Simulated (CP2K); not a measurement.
## TiRh under changes of volume

One of the cells (15.116 Å³/atom); the others are scaled copies at fixed shape and fractional positions:

```
CELL_PARAMETERS angstrom
3.11520 0.00000 0.00000
0.00000 3.11520 0.00000
0.00000 0.00000 3.11520
ATOMIC_POSITIONS crystal
Rh 0.00000 0.00000 0.00000
Ti 0.50000 0.50000 0.50000
```

The cell comes from a database or a generator and needn't be the stable form of this composition.

```yaml
Program: CP2K 2026.2
Functional: PBEsol
Potentials_or_basis: POTENTIAL_UZH Rh GTH-PBE-q17, Ti GTH-PBE-q12; TZVP-MOLOPT-PBE-GTH basis
Density_cutoff: 6123 eV
k_mesh: 9 × 9 × 9
Occupations: fermi-dirac, width 0.05 eV
Spin: no spin polarisation
```

```csv
volume (Å³/atom),energy over the lowest point (meV/atom),pressure (GPa)
14.209,5.93,5.5
14.511,0.00,0.8
14.813,2.48,-3.4
15.116,?,?
15.418,29.43,-10.5
15.720,52.11,-13.4
16.023,80.12,-16.1
```

Q: What does the run at 15.116 Å³/atom give?

A: Energy over the lowest point 12.47 meV/atom; pressure -7.1 GPa.

Worked out: A Birch-Murnaghan fit of order 3 (a polynomial in V^(-2/3)) to the other rows has its minimum at 14.57 Å³/atom with B0 = V·E''(V) = 213 GPa and B' = 4.9. It gives 12.64 meV/atom at 15.116 Å³/atom, against the run's 12.47, and -dE/dV = -7.2 GPa, against -7.1.

Energies are extrapolated to zero smearing.

Caveats: the potentials were made for another functional, which shifts forces and pressure; the basis of atomic orbitals isn't converged, which shifts pressures, moduli and gaps.

Timing: 7 timed runs behind this (PBEsol single point; inputs of 2 atoms) took 71 s to 2 min of wall time each (median 99 s), on one thread of Arm Neoverse V2. Launch command: `OMP_NUM_THREADS=1 cp2k.psmp -i tirh_eos.inp -o tirh_eos.out`. The hosts were shared with other jobs, which can slow a run.
